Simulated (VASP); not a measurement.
A run of VASP 6.6.1 is set up as follows.

The input INCAR:

```
SYSTEM = GaP
PREC = Accurate ; ENCUT = 520
EDIFF = 1E-6 ; ISMEAR = 0
SIGMA = 0.05 ; LREAL = .FALSE.
LASPH = .TRUE. ; NELM = 100
ALGO = Normal ; ISIF = 2
LWAVE = .FALSE. ; LCHARG = .FALSE.
GGA = PE ; NBANDS = 26
```

File KPOINTS:

```
Automatic mesh
0
G
  9 9 4
  0 0 0
```

The input POSCAR:

```
GaP
1.0
    3.8811120725      0.0000000000      0.0000000000
   -1.9405560363      3.3611416497      0.0000000000
    0.0000000000      0.0000000000      5.4346281203
Ga P
2 2
Direct
    0.6666666667      0.3333333333      0.4999502976
    0.3333333333      0.6666666667      0.9999502976
    0.6666666667      0.3333333333      0.8740497024
    0.3333333333      0.6666666667      0.3740497024
```

Potentials or basis: VASP PAW PBE potentials, release 64 (Ga_d, P).

Command:

```bash
$ cat potpaw_PBE.64/Ga_d/POTCAR potpaw_PBE.64/P/POTCAR > POTCAR
$ mpirun -np 1 vasp_std > vasp.out
```

Question: Estimate the largest force.

Answer: 3.835 eV/Å.

Question: Estimate the band gap on the k mesh.

Answer: None (metal or under the smearing width).

Question: What does it give for the pressure?

Answer: 23.8 GPa.

Forces on the atoms (eV/Å):
```
Ga   0.000  0.000 -3.835
Ga   0.000  0.000 -3.835
P    0.000  0.000  3.835
P    0.000  0.000  3.835
```

Caveat: so large a pressure means that the cell lies far from this level's equilibrium, or that cutoff or potentials fall short; forces of over 1 eV/Å show positions far from the minimum, so gaps and moduli don't describe the material at rest.

Time and hardware: the PBE single point behind this (4 atoms in its input) took 59 s (wall time) on one MPI rank of Intel Xeon Platinum 8259CL (Skylake/Cascade Lake). The host was shared, so the time is rough.
